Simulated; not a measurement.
# Calculated with an electronic-structure code: MgI₂, vacancy hop by nudged elastic band

The input file (plane waves):

```yaml
crystal:
  lattice:
    - [8.35429239, 2.2e-07, 0.0]
    - [-4.177146, 7.23502955, 0.0]
    - [0.0, 0.0, 13.801468]
  atoms:
    - { symbol: Mg, position: [-0.00270536, 0.00022667, -0.00130301] }
    - { symbol: I, position: [0.16766762, 0.33161427, 0.3800033] }
    - { symbol: Mg, position: [-0.00103676, 0.00071192, 0.49715959] }
    - { symbol: I, position: [0.167069, 0.333946, 0.87637046] }
    - { symbol: I, position: [0.3299473, 0.16483606, 0.62304803] }
    - { symbol: Mg, position: [-0.00563564, 0.49714965, -0.00124702] }
    - { symbol: I, position: [0.17254635, 0.83541031, 0.37743287] }
    - { symbol: I, position: [0.32886693, 0.66484374, 0.12162994] }
    - { symbol: Mg, position: [0.00096165, 0.49774541, 0.50090319] }
    - { symbol: I, position: [0.16478279, 0.83349583, 0.87952525] }
    - { symbol: I, position: [0.3335191, 0.67024928, 0.62175348] }
    - { symbol: Mg, position: [0.50170597, -0.0004042, 0.00216114] }
    - { symbol: I, position: [0.66255137, 0.33341109, 0.37838332] }
    - { symbol: I, position: [0.83297775, 0.16547891, 0.1226995] }
    - { symbol: Mg, position: [0.49878608, -0.00133442, 0.50259068] }
    - { symbol: I, position: [0.6637228, 0.33368635, 0.8809452] }
    - { symbol: I, position: [0.83565735, 0.16632727, 0.62322491] }
    - { symbol: Mg, position: [0.50052731, 0.50268125, 0.00086309] }
    - { symbol: I, position: [0.66622936, 0.83480566, 0.37912599] }
    - { symbol: I, position: [0.8300315, 0.66719526, 0.11987804] }
    - { symbol: Mg, position: [0.49892811, 0.49784391, 0.5001549] }
    - { symbol: I, position: [0.66947893, 0.83909082, 0.87827714] }
    - { symbol: I, position: [0.82990178, 0.66252878, 0.62105248] }
kpoints:
  mp_grid: { grid: [2, 2, 1] }
magnetization:
  spin_polarized: false
scf:
  occupations: { method: fermi_dirac, width: 0.05 }
hamiltonian:
  pseudopotentials: { kind: paw }
  xc: pbe
basis:
  ecutwfc: 420
neb:
  images: 3
  relax_end_points: true
  climbing: true
  f_tol: 0.05
  max_iterations: 40
  order_check: false
  final_atoms:
    - { symbol: Mg, position: [-0.00270536, 0.00022667, -0.00130301] }
    - { symbol: I, position: [0.16766762, 0.33161427, 0.3800033] }
    - { symbol: Mg, position: [-0.00103676, 0.00071192, 0.49715959] }
    - { symbol: I, position: [0.167069, 0.333946, 0.87637046] }
    - { symbol: I, position: [0.3299473, 0.16483606, 0.62304803] }
    - { symbol: Mg, position: [-0.00563564, 0.49714965, -0.00124702] }
    - { symbol: I, position: [0.17254635, 0.83541031, 0.37743287] }
    - { symbol: I, position: [0.32886693, 0.66484374, 0.12162994] }
    - { symbol: Mg, position: [0.00096165, 0.49774541, 0.50090319] }
    - { symbol: I, position: [0.16478279, 0.83349583, 0.87952525] }
    - { symbol: I, position: [0.3335191, 0.67024928, 0.62175348] }
    - { symbol: Mg, position: [0.50170597, -0.0004042, 0.00216114] }
    - { symbol: I, position: [0.66255137, 0.33341109, 0.37838332] }
    - { symbol: I, position: [1.33087735, 0.16984678, 0.11688082] }
    - { symbol: Mg, position: [0.49878608, -0.00133442, 0.50259068] }
    - { symbol: I, position: [0.6637228, 0.33368635, 0.8809452] }
    - { symbol: I, position: [0.83565735, 0.16632727, 0.62322491] }
    - { symbol: Mg, position: [0.50052731, 0.50268125, 0.00086309] }
    - { symbol: I, position: [0.66622936, 0.83480566, 0.37912599] }
    - { symbol: I, position: [0.8300315, 0.66719526, 0.11987804] }
    - { symbol: Mg, position: [0.49892811, 0.49784391, 0.5001549] }
    - { symbol: I, position: [0.66947893, 0.83909082, 0.87827714] }
    - { symbol: I, position: [0.82990178, 0.66252878, 0.62105248] }
```

Launch command:

```bash
dft run input.yaml --threads 4 --pin off --max-ram 8192MiB --backend cpu --events-out ev --progress --plain --runs-dir out
```

Origin of the cell: a database entry, scaled a little.

The cell is 2×2×2 cells of MgI2 with one I taken out; atom 14 (I) hops into the empty site, 4.14 Å away before the end points are relaxed. All atoms were shaken by about 0.02 Å first.

Output (shortened):

```
SCF iter   1: F=—  HF=-128106.166773 eV  Δρ=1.75e-3  dr2=1.97e-1  defer=33
SCF iter   2: F=—  HF=-128106.136108 eV  Δρ=1.74e-3  dr2=1.45e-1  defer=92
SCF iter   3: F=—  HF=-128106.128538 eV  Δρ=1.61e-3  dr2=1.10e-1  defer=92
[… 11 lines left out …]
SCF iter  15: F=—  HF=-128106.102739 eV  Δρ=2.67e-6  dr2=1.95e-7  defer=92
SCF iter  16: F=—  HF=-128106.102739 eV  Δρ=1.82e-6  dr2=1.13e-7
SCF iter  17: F=-128106.102739 eV  HF=-128106.102739 eV  Δρ=1.18e-6  dr2=4.89e-8
NEB iter   1: max|band force component| = 8.974e0 eV/Å  barrier→ = 3.3130 eV  barrier← = 3.3130 eV  Δτ_max = 0.2000 Å  (89 SCF iters)
NEB iter   2: max|band force component| = 3.955e0 eV/Å  barrier→ = 1.6510 eV  barrier← = 1.6510 eV  Δτ_max = 0.1985 Å  (43 SCF iters)
NEB iter   3: max|band force component| = 1.435e0 eV/Å  barrier→ = 1.1096 eV  barrier← = 1.1096 eV  Δτ_max = 0.1984 Å  (48 SCF iters)
NEB iter   4: max|band force component| = 4.588e-1 eV/Å  barrier→ = 0.9132 eV  barrier← = 0.9132 eV  CI = image 2  Δτ_max = 0.1239 Å  (48 SCF iters)
NEB iter   5: max|band force component| = 1.389e-1 eV/Å  barrier→ = 0.8579 eV  barrier← = 0.8579 eV  CI = image 2  Δτ_max = 0.0739 Å  (41 SCF iters)
NEB iter   6: max|band force component| = 6.476e-2 eV/Å  barrier→ = 0.8442 eV  barrier← = 0.8442 eV  CI = image 2  Δτ_max = 0.0687 Å  (37 SCF iters)
NEB iter   7: max|band force component| = 7.738e-2 eV/Å  barrier→ = 0.8375 eV  barrier← = 0.8375 eV  CI = image 2  Δτ_max = 0.0242 Å  (37 SCF iters)
NEB iter   8: max|band force component| = 2.613e-2 eV/Å  barrier→ = 0.8351 eV  barrier← = 0.8351 eV  CI = image 2  Δτ_max = 0.0000 Å  (31 SCF iters)
--- NEB band (5 images, 8 band iterations, 374 SCF iterations, 93 more in tests of the images' electronic states and relaxations of end points) ---
  forward barrier  = 0.835051 eV
  backward barrier = 0.835054 eV
  lagrangian_above_aufbau_ev (what the smearing adds, to first order; not taken off the barriers): saddle image -0.014114 eV, end points -0.047341 and -0.047403 eV
  climbing image's point = of an order that was not read
  energies are F+E_penalty+E_count in eV, relative to image 0
  image     s (Å)  Δ vs image 0  max|band force component| (eV/Å)
      0    0.0000      0.000000                                 —
      1    1.2543      0.319367                          2.611e-2
  *   2    2.5085      0.835051                          2.083e-2
      3    3.7627      0.319357                          2.613e-2
      4    5.0169     -0.000004                                 —
```

The converged band:

```csv
image,path over all atoms (Å),ΔF (eV),I x,y,z (Å)
0,0.00,0.000,6.26,1.21,1.70
1,1.25,0.319,7.16,1.10,1.79
2,2.51,0.835,8.35,1.02,1.94
3,3.76,0.319,9.54,1.10,1.79
4,5.02,0.000,10.43,1.21,1.70
```

Highest image (2), forces in eV/Å:

```xyz
23
Lattice="8.354 0.000 0.000 -4.177 7.235 0.000 0.000 0.000 13.801" Properties=species:S:1:pos:R:3:forces:R:3 pbc="T T T" image=2
Mg   -0.008   -0.460   -0.226    0.000   -0.010   -0.017
I    -0.008    2.606    5.330    0.000   -0.009   -0.009
Mg   -0.008    0.143    6.906    0.000    0.010   -0.005
I    -0.008    2.287   12.055    0.000   -0.013   -0.017
I     2.082    1.340    8.576    0.003   -0.008    0.003
Mg   -2.010    3.483   -0.092   -0.002    0.000    0.004
I    -2.105    6.169    5.234    0.000    0.004   -0.001
I    -0.008    4.775    1.652    0.000    0.021   -0.001
Mg   -2.108    3.775    6.936   -0.003    0.005    0.003
I    -2.008    5.942   12.123   -0.007    0.000    0.018
I    -0.008    4.992    8.598    0.000   -0.008    0.000
Mg    4.169    0.095    0.178    0.000   -0.004   -0.009
I     4.169    2.533    5.265    0.000    0.002   -0.006
I     8.347    1.024    1.942    0.000    0.008    0.007
Mg    4.169    0.128    6.901    0.000    0.007    0.002
I     4.170    2.381   12.018    0.000   -0.008    0.008
I     6.257    1.340    8.576   -0.003   -0.008    0.003
Mg    1.994    3.482   -0.091    0.002    0.000    0.004
I     2.089    6.169    5.234    0.000    0.004   -0.001
I     4.169    4.251    1.615    0.000    0.013   -0.003
Mg    2.092    3.775    6.936    0.003    0.005    0.003
I     1.992    5.942   12.124    0.007    0.000    0.018
I     4.169    4.974    8.592    0.000   -0.009   -0.002
```

Barrier of this path: 0.84 eV forwards, 0.84 eV backwards, after 8 band iterations.

Caveats: no moments, though an odd count or open d shells may carry them; no spin-orbit coupling, though heavy elements are present; the k mesh is coarse if the cell is a metal; a small cell with a neutral vacancy and no spin, whose shape can make like sites unlike; the cell is held at a rescaled volume, and strain moves barriers; the hop was drawn among near neighbours and need not be the easiest path; few images and a loose tolerance, and neither the top nor the ends were tested for their order.

Time: 13 min on 4 threads of Arm Neoverse V1, on a shared host, peak memory 4.4 GiB, from the program's own first density.
